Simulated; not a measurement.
# Pb: what the functional changes

How much do pressure and electronic structure of Pb hang on the functional? The cell is held and solved under LDA, PBEsol, r²SCAN. Some runs scale the volume too.

Computed with an electronic-structure code (DFT, scalar-relativistic, functionals as named in each step, unless a step's input says otherwise).

## (1) The starting structure

It takes space group P6_3/mmc (No. 194, hexagonal). Conventional cell: a = 3.480 Å, b = 3.480 Å, c = 5.590 Å, α = 90.00°, β = 90.00°, γ = 120.00°. Pb (site symmetry -6m2) is surrounded by 12 Pb at 3.44 to 3.48 Å.

Coordinates:

```cif
data_structure
_symmetry_space_group_name_H-M 'P6_3/mmc'
_symmetry_Int_Tables_number 194
_cell_length_a 3.4800
_cell_length_b 3.4800
_cell_length_c 5.5900
_cell_angle_alpha 90.000
_cell_angle_beta 90.000
_cell_angle_gamma 120.000
_cell_volume 58.63
loop_
_atom_site_label
_atom_site_type_symbol
_atom_site_symmetry_multiplicity
_atom_site_Wyckoff_symbol
_atom_site_fract_x
_atom_site_fract_y
_atom_site_fract_z
_atom_site_occupancy
Pb1 Pb 2 c 0.33333 0.66667 0.25000 1
```

The file gives the conventional cell by its symmetry; the runs use the cell typed in the input.

Atoms are numbered in the order of the input: Pb1, Pb2.

## (2) LDA, LAPW

input.yaml

```yaml
crystal:
  lattice:
    - [3.4800006906, 0.0, 0.0]
    - [-1.7400003453, 3.0137690032, 0.0]
    - [0.0, 0.0, 5.59]
  atoms:
    - { symbol: Pb, position: [0.3333333333, 0.6666666667, 0.25] }
    - { symbol: Pb, position: [0.6666666667, 0.3333333333, 0.75] }
kpoints:
  mp_grid: { grid: [14, 14, 8] }
  band_path:
    path:
      - [0.0, 0.0, 0.0]
      - [0.5, 0.0, 0.0]
      - [0.3333333333, 0.3333333333, 0.0]
      - [0.0, 0.0, 0.0]
      - [0.0, 0.0, 0.5]
      - [0.5, 0.0, 0.5]
      - [0.3333333333, 0.3333333333, 0.5]
      - [0.0, 0.0, 0.5]
      - [0.5, 0.0, 0.5]
    npoints: 5
scf:
  occupations: { method: fermi_dirac, width: 0.08 }
hamiltonian:
  xc: lda
  pseudopotentials: { kind: all_electron, lapw: { basis_error: 0.0005 } }
output:
  forces: true
  stress: true
  eigenvalues: true
```

Started as:

```bash
$ dft run input.yaml --threads 1 --pin off --max-ram 2048MiB --backend cpu --events-out ev --progress --plain --runs-dir out
```

Standard output, shortened:

```text
LAPW: plane waves up to 6.764 Å⁻¹, error target 5.0e-4 eV per atom; small_component_spin mean_spin; Pb in spheres of 1.721 Å, 36 of its electrons in bands, Dirac shells []
[...]
Pseudopotentials: kind: all_electron
Pseudopotential: Pb, LAPW, valence charge 36, Koelling and Harmon's equation, gaussian nucleus
Functional definition: SPW92
[...]
Crystal: 2 atoms, lattice volume = 58.627 Å³
Basis set: ecut = 174.31251619971817 eV, 313 PW (Γ), exchange–correlation at level 2
Bands: 44, of which v1, the nominal top of the filled ones, is band 36 counted from 1 (35 counted from 0)
Symmetry: 24 space group operations
Space group: P63/mmc (ITA 194), of the structure as read, at distance tolerance 3.9e-5 Å
k-points: 120 of 1568
[...]
SCF iter   1: F=—  HF=-1135525.540034 eV  |F-HF|=—  |Δ(HF+E_count)|=         —  Δρ=3.19e-3  dr2=4.88e-3  ethr=6.73e-6  ⟨swp⟩=3.9  Hψ=35032  notcnv=0
[...]
SCF iter   6: F=-1135525.507685 eV  HF=-1135525.507685 eV  |F-HF|=1.68e-8  |Δ(HF+E_count)|=   2.12e-6  Δρ=6.39e-6  dr2=1.54e-8  ethr=2.72e-9  ⟨swp⟩=2.9  Hψ=15751  notcnv=0
[...]
NSCF: frozen V_eff on 41 k-points
SCF converged after 6 iterations
Free energy (F): -1135525.507685 eV
[...]
E sigma→0 (E₀):  -1135525.495288 eV
Entropy (-TS):   -0.024794 eV (-12.397 meV/atom)
Fermi energy:    15.919527 eV
[...]
--- Forces (eV/Å), atoms counted from 1 ---
  atom   1  Pb     0.00000000    -0.00000000     0.00000000
  atom   2  Pb     0.00000000     0.00000000     0.00000000
[...]
--- Stress (GPa, compression-positive) ---
       -1.221408       0.000000       0.000000
       -0.000000      -1.221408       0.000000
        0.000000       0.000000       0.508765
  P = ⅓ Tr σ = -0.6447 GPa (-6.447 kbar)
--- Band table (eV; the first three rows and the last of 120) ---
[...]
```

It took 47 s on 1 thread of Arm Neoverse V1, shared host; peak memory 0.54 GiB.

This run gives: pressure -0.64 GPa; no gap.

## (3) LDA, PAW

Edit input.yaml of step 2 so:

```diff
@@ -26,3 +26,3 @@
   xc: lda
-  pseudopotentials: { kind: all_electron, lapw: { basis_error: 0.0005 } }
+  pseudopotentials: { kind: paw }
 output:
@@ -31 +31,2 @@
   eigenvalues: true
+  efg: { contact_densities: true }
```

Started as:

```bash
$ dft run input.yaml --threads 1 --pin off --max-ram 2048MiB --backend cpu --events-out ev --progress --plain --runs-dir out
```

Standard output, shortened:

```text
Pb: output.efg is read without spin–orbit coupling, which moves field gradients at and beside such atoms by some per cent and up to a factor of two; PAW files take it under magnetization.noncollinear and magnetization.spin_orbit
[...]
Pseudopotentials: kind: paw
Pseudopotential: Pb, paw, valence charge 14, recommended cutoff 420 eV (normal)
[... 1 set-up line as earlier in the session ...]
[...]
Crystal: 2 atoms, lattice volume = 58.627 Å³
Basis set: ecut = 420 eV, 1117 PW (Γ)
Bands: 18, of which v1, the nominal top of the filled ones, is band 14 counted from 1 (13 counted from 0)
[... 2 set-up lines as earlier in the session ...]
k-points: 120 of 1568
[...]
SCF iter   1: F=—  HF=-23204.696813 eV  |F-HF|=—  |Δ(HF+E_count)|=         —  Δρ=4.88e-3  dr2=8.27e-3  ethr=1.77e-3  ⟨swp⟩=6.1  Hψ=10315  notcnv=0
[...]
  atom   1  Pb     0.00000000    -0.00000000     0.00000000
  atom   2  Pb     0.00000000     0.00000000     0.00000000
[...]
--- Stress (GPa, compression-positive) ---
       -1.227360       0.000000       0.000000
        0.000000      -1.227360       0.000000
        0.000000       0.000000       0.498964
  P = ⅓ Tr σ = -0.6519 GPa (-6.519 kbar)
--- PAW observables at the nuclei: V_zz in 10²¹ V/m², potentials from the cell's mean, atoms counted from 1 ---
  atom   1  Pb V_zz =    -5.243962   η = 0.0000   by run symmetry: allowed
            electrostatic potential = -17482.555536 V   contact ρ = 16469086.712736 e/Å³
  atom   2  Pb V_zz =    -5.243962   η = 0.0000   by run symmetry: allowed
            electrostatic potential = -17482.555536 V   contact ρ = 16469086.712736 e/Å³
--- Band table (eV; the first three rows and the last of 120) ---
  k-point 0: bands = ["-5.9377", "-5.8880", "-5.8748", "-5.8748", "-5.8496", "-5.8496", "-5.8066", "-5.8066", "-5.6068", "-5.6068", "-0.9244", "3.0211", "6.7876", "16.5965", "16.5965", "18.5003", "18.5003", "19.1536"]
[...]
```

Wall time 9.7 s (1 thread of Arm Neoverse V1, shared host); peak memory 0.42 GiB.

In short: pressure -0.65 GPa; no gap; Vzz Pb1 -5.24 (η = 0.00) (10²¹ V/m²).

## (4) PBEsol, LAPW

Edit input.yaml of step 3 so:

```diff
@@ -25,4 +25,4 @@
 hamiltonian:
-  xc: lda
-  pseudopotentials: { kind: paw }
+  xc: pbesol
+  pseudopotentials: { kind: all_electron, lapw: { basis_error: 0.0005 } }
 output:
@@ -31,2 +31 @@
   eigenvalues: true
-  efg: { contact_densities: true }
```

Started as:

```bash
$ dft run input.yaml --threads 1 --pin off --max-ram 2048MiB --backend cpu --events-out ev --progress --plain --runs-dir out
```

Standard output, shortened:

```text
LAPW: plane waves up to 6.762 Å⁻¹, error target 5.0e-4 eV per atom; small_component_spin mean_spin; Pb in spheres of 1.721 Å, 36 of its electrons in bands, Dirac shells []
[...]
[... 2 set-up lines as earlier in the session ...]
Functional definition: PBEsol
[...]
Crystal: 2 atoms, lattice volume = 58.627 Å³
Basis set: ecut = 174.2009413049192 eV, 313 PW (Γ), exchange–correlation at level 2
Bands: 44, of which v1, the nominal top of the filled ones, is band 36 counted from 1 (35 counted from 0)
[... 2 set-up lines as earlier in the session ...]
k-points: 120 of 1568
[...]
SCF iter   1: F=—  HF=-1135830.335601 eV  |F-HF|=—  |Δ(HF+E_count)|=         —  Δρ=3.59e-3  dr2=5.97e-3  ethr=8.22e-6  ⟨swp⟩=3.9  Hψ=34920  notcnv=0
[...]
SCF iter   6: F=-1135830.303910 eV  HF=-1135830.303910 eV  |F-HF|=2.31e-8  |Δ(HF+E_count)|=   2.23e-6  Δρ=7.74e-6  dr2=2.94e-8  ethr=3.38e-9  ⟨swp⟩=2.0  Hψ=15513  notcnv=0
[...]
NSCF: frozen V_eff on 41 k-points
SCF converged after 6 iterations
Free energy (F): -1135830.303910 eV
[...]
E sigma→0 (E₀):  -1135830.291630 eV
Entropy (-TS):   -0.024561 eV (-12.281 meV/atom)
Fermi energy:    16.110346 eV
[...]
--- Forces (eV/Å), atoms counted from 1 ---
  atom   1  Pb     0.00000000    -0.00000000     0.00000000
  atom   2  Pb    -0.00000000     0.00000000     0.00000000
[...]
--- Stress (GPa, compression-positive) ---
        0.380710       0.000000       0.000000
        0.000000       0.380710       0.000000
        0.000000       0.000000       2.226437
  P = ⅓ Tr σ = 0.9960 GPa (9.960 kbar)
--- Band table (eV; the first three rows and the last of 120) ---
[...]
```

Run time: 48 s. Hardware: 1 thread of Arm Neoverse V1, shared host; peak memory 0.54 GiB.

This run gives: pressure 1.00 GPa; no gap.

## (5) PBEsol, PAW

Edit input.yaml of step 4 so:

```diff
@@ -26,3 +26,3 @@
   xc: pbesol
-  pseudopotentials: { kind: all_electron, lapw: { basis_error: 0.0005 } }
+  pseudopotentials: { kind: paw }
 output:
@@ -31 +31,2 @@
   eigenvalues: true
+  efg: { contact_densities: true }
```

Started as:

```bash
$ dft run input.yaml --threads 1 --pin off --max-ram 2048MiB --backend cpu --events-out ev --progress --plain --runs-dir out
```

Standard output, shortened:

```text
Pb: output.efg is read without spin–orbit coupling, which moves field gradients at and beside such atoms by some per cent and up to a factor of two; PAW files take it under magnetization.noncollinear and magnetization.spin_orbit
[...]
[... 3 set-up lines as earlier in the session ...]
[...]
Crystal: 2 atoms, lattice volume = 58.627 Å³
Basis set: ecut = 420 eV, 1117 PW (Γ), exchange–correlation on 48×48×80 points (8 copies of the dense FFT grid, shifted against one another)
Bands: 18, of which v1, the nominal top of the filled ones, is band 14 counted from 1 (13 counted from 0)
[... 2 set-up lines as earlier in the session ...]
k-points: 120 of 1568
[...]
  atom   1  Pb     0.00000000    -0.00000000     0.00000000
  atom   2  Pb     0.00000000     0.00000000     0.00000000
[...]
--- Stress (GPa, compression-positive) ---
        0.373691       0.000000       0.000000
        0.000000       0.373691       0.000000
        0.000000       0.000000       2.217144
  P = ⅓ Tr σ = 0.9882 GPa (9.882 kbar)
--- PAW observables at the nuclei: V_zz in 10²¹ V/m², potentials from the cell's mean, atoms counted from 1 ---
  atom   1  Pb V_zz =    -5.243695   η = 0.0000   by run symmetry: allowed
            electrostatic potential = -17482.642988 V   contact ρ = 16511727.193816 e/Å³
  atom   2  Pb V_zz =    -5.243695   η = 0.0000   by run symmetry: allowed
            electrostatic potential = -17482.642988 V   contact ρ = 16511727.193816 e/Å³
--- Band table (eV; the first three rows and the last of 120) ---
  k-point 0: bands = ["-5.7790", "-5.7291", "-5.7165", "-5.7165", "-5.6913", "-5.6913", "-5.6484", "-5.6484", "-5.4496", "-5.4496", "-0.7049", "3.2832", "6.9469", "16.8502", "16.8502", "18.7588", "18.7588", "19.4307"]
[...]
```

Run time: 10 s. Hardware: 1 thread of Arm Neoverse V1, shared host; peak memory 0.42 GiB.

In short: pressure 0.99 GPa; no gap; Vzz Pb1 -5.24 (η = 0.00) (10²¹ V/m²).

## (6) PBEsol, LAPW, volume × 1.04

input.yaml

```yaml
crystal:
  lattice:
    - [3.525795425, 0.0, 0.0]
    - [-1.7628977125, 3.0534284065, 0.0]
    - [0.0, 0.0, 5.6635610674]
  atoms:
    - { symbol: Pb, position: [0.3333333333, 0.6666666667, 0.25] }
    - { symbol: Pb, position: [0.6666666667, 0.3333333333, 0.75] }
kpoints:
  mp_grid: { grid: [14, 14, 8] }
scf:
  occupations: { method: fermi_dirac, width: 0.08 }
hamiltonian:
  xc: pbesol
  pseudopotentials: { kind: all_electron, lapw: { basis_error: 0.0005 } }
output:
  forces: true
  stress: true
  eigenvalues: true
```

Started as:

```bash
$ dft run input.yaml --threads 1 --pin off --max-ram 2048MiB --backend cpu --events-out ev --progress --plain --runs-dir out
```

Standard output, shortened:

```text
LAPW: plane waves up to 6.650 Å⁻¹, error target 5.0e-4 eV per atom; small_component_spin mean_spin; Pb in spheres of 1.744 Å, 36 of its electrons in bands, Dirac shells []
[...]
[... 3 set-up lines as earlier in the session ...]
[...]
Crystal: 2 atoms, lattice volume = 60.973 Å³
Basis set: ecut = 168.5036488497359 eV, 311 PW (Γ), exchange–correlation at level 2
Bands: 44, of which v1, the nominal top of the filled ones, is band 36 counted from 1 (35 counted from 0)
[... 2 set-up lines as earlier in the session ...]
k-points: 120 of 1568
[...]
SCF iter   1: F=—  HF=-1135830.334235 eV  |F-HF|=—  |Δ(HF+E_count)|=         —  Δρ=3.54e-3  dr2=6.23e-3  ethr=8.58e-6  ⟨swp⟩=3.9  Hψ=34725  notcnv=0
[...]
SCF iter   6: F=-1135830.304478 eV  HF=-1135830.304478 eV  |F-HF|=2.63e-8  |Δ(HF+E_count)|=   2.29e-6  Δρ=8.32e-6  dr2=3.98e-8  ethr=3.68e-9  ⟨swp⟩=2.0  Hψ=15514  notcnv=0
[...]
SCF converged after 6 iterations
Free energy (F): -1135830.304478 eV
[...]
E sigma→0 (E₀):  -1135830.291684 eV
Entropy (-TS):   -0.025589 eV (-12.794 meV/atom)
Fermi energy:    15.331912 eV
[...]
--- Forces (eV/Å), atoms counted from 1 ---
  atom   1  Pb    -0.00000000    -0.00000000     0.00000000
  atom   2  Pb    -0.00000000     0.00000000     0.00000000
[...]
--- Stress (GPa, compression-positive) ---
       -1.347238      -0.000000       0.000000
        0.000000      -1.347238       0.000000
        0.000000       0.000000       0.156054
  P = ⅓ Tr σ = -0.8461 GPa (-8.461 kbar)
--- Band table (eV; the first three rows and the last of 120) ---
[...]
```

Wall time 41 s (1 thread of Arm Neoverse V1, shared host); peak memory 0.54 GiB.

Result: pressure -0.85 GPa; no gap.

[end of part 1 of 2]
